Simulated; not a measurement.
Input file:

```yaml
crystal:
  lattice:
    - [2.8234031129, -1.7697721166, -0.0029864286]
    - [2.8234031129, 1.7697721166, -0.0029864286]
    - [-1.248296633, 0.0, 5.8927824081]
  atoms:
    - { symbol: Tl, position: [0.3446663912, 0.3446663912, 0.2510516891] }
    - { symbol: Sn, position: [0.6553316088, 0.6553316088, 0.7489493109] }
basis:
  ecutwfc: 420
kpoints:
  mp_grid: { grid: [14, 14, 8] }
hamiltonian:
  xc: pbesol
scf:
  occupations: { method: gaussian, width: 0.1 }
output:
  forces: true
  stress: true
  eigenvalues: true
  populations: true
```

Run as
```bash
dft run input.yaml --threads 1 --pin off --max-ram 1331MiB --backend cpu --events-out ev --progress --plain --runs-dir out
```

Method: DFT PBEsol, scalar-relativistic, plane waves, PAW.

Part of what the program printed, abridged:

```
Pseudopotentials: kind: paw
Pseudopotential: Tl, paw, valence charge 13, recommended cutoff 420 eV (normal)
Pseudopotential: Sn, paw, valence charge 14, recommended cutoff 420 eV (normal)
Functional definition: PBEsol
Crystal: 2 atoms, lattice volume = 58.877 Å³
Basis set: ecut = 420 eV, 1149 PW (Γ), exchange–correlation on 48×48×90 points (8 copies of the dense FFT grid, shifted against one another)
Bands: 18, of which v1, the nominal top of the filled ones, is band 14 counted from 1 (13 counted from 0)
Symmetry: 2 space group operations
Space group: Cm (ITA 8), of the structure as read, at distance tolerance 3.9e-5 Å
k-points: 429 of 1568 (time reversal used)
Initial density: superposition of atomic densities (neutral atoms: chi_scale 0, normalization atom), corrected by the library's trained network
Initial wavefunctions: pseudopotential atomic-orbital guess
Functional: x = pbesol(κ = 0.804, μ = 0.12345679), c = pbesol(β = 0.046)
SCF iter   1: F=—  HF=-17245.333513 eV  |F-HF|=—  |Δ(HF+E_count)|=         —  Δρ=2.80e-3  dr2=8.04e-3  ethr=1.77e-3  ⟨swp⟩=6.0  Hψ=39229  notcnv=0
SCF iter   2: F=—  HF=-17245.329783 eV  |F-HF|=—  |Δ(HF+E_count)|=   3.73e-3  Δρ=1.44e-3  dr2=3.40e-3  ethr=2.98e-5  ⟨swp⟩=2.3  Hψ=13460  notcnv=0
SCF iter   3: F=—  HF=-17245.329025 eV  |F-HF|=—  |Δ(HF+E_count)|=   7.59e-4  Δρ=3.82e-4  dr2=4.05e-4  ethr=1.26e-5  ⟨swp⟩=2.1  Hψ=13300  notcnv=0
SCF iter   4: F=—  HF=-17245.328936 eV  |F-HF|=—  |Δ(HF+E_count)|=   8.87e-5  Δρ=1.78e-4  dr2=4.02e-5  ethr=1.50e-6  ⟨swp⟩=2.6  Hψ=13288  notcnv=0
SCF iter   5: F=—  HF=-17245.328921 eV  |F-HF|=—  |Δ(HF+E_count)|=   1.44e-5  Δρ=4.46e-5  dr2=1.62e-6  ethr=1.49e-7  ⟨swp⟩=2.0  Hψ=12976  notcnv=0  defer=1
SCF iter   6: F=—  HF=-17245.328921 eV  |F-HF|=—  |Δ(HF+E_count)|=   4.76e-8  Δρ=1.61e-5  dr2=1.83e-7  ethr=6.01e-9  ⟨swp⟩=2.1  Hψ=12843  notcnv=0  defer=1
SCF iter   7: F=-17245.328921 eV  HF=-17245.328921 eV  |F-HF|=2.82e-9  |Δ(HF+E_count)|=   6.91e-8  Δρ=2.61e-6  dr2=7.27e-9  ethr=3.70e-10  ⟨swp⟩=7.2  Hψ=35949  notcnv=0
SCF 1 converged in 7 iterations: F = -17245.328921 eV  dr2 = 7.27e-9
SCF converged after 7 iterations
Free energy (F): -17245.328921 eV
Harris-Foulkes:  -17245.328921 eV  (|F-HF|=2.82e-9)
Internal energy: -17245.325297 eV  (E = F + TS)
E sigma→0 (E₀):  -17245.327109 eV
Entropy (-TS):   -0.003624 eV (-1.812 meV/atom)
Fermi energy:    9.699882 eV
--- Per-component energies (eV) ---
  E_band       = -96.427281
  E_kinetic    = 519.041922
  E_local      = -1790.833745  (includes V_loc(G=0)·N_el)
  E_nonlocal   = 288.130004
  E_hartree    = 875.722809
  E_xc         = -607.971924
  E_vxc        = -238.851072  (∫ρ·V_xc dr)
  E_paw        = -14080.715585  (= ΣΔE_a)
  E_vpaw       = -625.358966  (= ΣTr[D̂ρ^β])
  E_aug_tail   = 0.000034  (compensation charges beyond the density's cutoff)
  E_ewald      = -2449.021916
  E_core_change = 0.323105  (= ΣΔE_core)
  E_smearing   = -0.003624  (= −TS)
--- Forces (eV/Å), atoms counted from 1 ---
  atom   1  Tl    -0.08594761     0.00000000    -0.25380683
  atom   2  Sn     0.08594519     0.00000000     0.25377946
--- Stress (GPa, compression-positive) ---
       -1.739618       0.000000       0.581399
        0.000000      -2.748142       0.000000
        0.581400       0.000000      -2.081261
  P = ⅓ Tr σ = -2.1897 GPa (-21.897 kbar)
--- Band table (eV; the first three rows and the last of 429) ---
  k-point 0: bands = ["-11.7760", "-11.7664", "-11.7107", "-11.6733", "-11.6603", "-2.0046", "-1.9078", "-1.6729", "-1.4942", "-1.4648", "-0.5929", "3.2057", "5.9480", "15.8931", "16.6448", "17.1935", "18.3956", "18.8147"]
  k-point 1: bands = ["-11.7760", "-11.7662", "-11.7107", "-11.6733", "-11.6602", "-1.9997", "-1.9077", "-1.6725", "-1.4939", "-1.4646", "-0.5262", "2.8023", "6.5002", "15.8610", "16.2146", "16.6685", "18.4723", "18.8497"]
  k-point 2: bands = ["-11.7760", "-11.7658", "-11.7108", "-11.6734", "-11.6602", "-1.9885", "-1.9075", "-1.6718", "-1.4932", "-1.4642", "-0.3256", "2.0491", "7.7003", "14.4823", "15.7882", "16.6514", "18.6674", "18.8713"]
  k-point 428: bands = ["-11.7780", "-11.7351", "-11.6954", "-11.6509", "-11.5995", "-2.0221", "-1.8561", "-1.5996", "-1.5056", "-1.2319", "3.9949", "5.8165", "6.6631", "7.7843", "11.7256", "12.4063", "14.2770", "14.7862"]
--- Löwdin populations: 2 sites ---
  site symbol q [e]
     0     Tl     13.1094
     1     Sn     13.8422
  spilling = 0.001795 (of n_electrons = 27.000000)
```

Self-consistency was reached.

Spin–orbit coupling is left out, which can shift energies with elements as heavy as these.

Cost: the PBEsol single point behind this (2 atoms in its input) took 87 s of wall time on one thread (processor not recorded). The program was a development build.
